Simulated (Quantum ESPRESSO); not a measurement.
# TiPd in Quantum ESPRESSO: convergence with smearing width

The system is TiPd.

```
CELL_PARAMETERS angstrom
3.18000 0.00000 0.00000
0.00000 3.18000 0.00000
0.00000 0.00000 3.18000
ATOMIC_POSITIONS crystal
Pd 0.00000 0.00000 0.00000
Ti 0.50000 0.50000 0.50000
```

```yaml
Program: Quantum ESPRESSO 7.5
Task: single point
Functional: PBE
Potentials_or_basis: PseudoDojo 0.4 FR PBE stringent
Cutoff: 1143 eV
Density_cutoff: 4572 eV
k_mesh: 7 × 7 × 7
Occupations: methfessel-paxton, width 0.5 eV
Spin: spin-orbit coupling, no magnetisation
```

These are the settings of the first run; the series varies smearing width, with any setting tied to it.

Hardware: 1 thread of Arm Neoverse V2, on a shared host.

Problem. The values tried are 0.5 eV, 0.3 eV, 0.2 eV, 0.136 eV, 0.1 eV, 0.05 eV, 0.025 eV, 0.01 eV, loosest first. From which on does the energy stay within 1 meV/atom of the tightest run that finished?

Solution. From 0.05 eV on.

```tsv
smearing width	energy less the tightest run, at zero smearing (meV/atom)	SCF cycles	CPU time (s)	peak memory (GiB)
0.5 eV	3.36	14	79	0.17
0.3 eV	-3.26	13	76	0.16
0.2 eV	-2.69	13	72	0.17
0.136 eV	-1.62	15	81	0.17
0.1 eV	-1.07	15	85	0.17
0.05 eV	-0.37	16	88	0.17
0.025 eV	-0.17	17	92	0.17
0.01 eV	0.00	17	91	0.17
```

Narrower smearing needs a denser k mesh, so at a fixed mesh the narrowest width isn't the most accurate. The tightest run that finished is the yardstick and may itself not be fully converged.
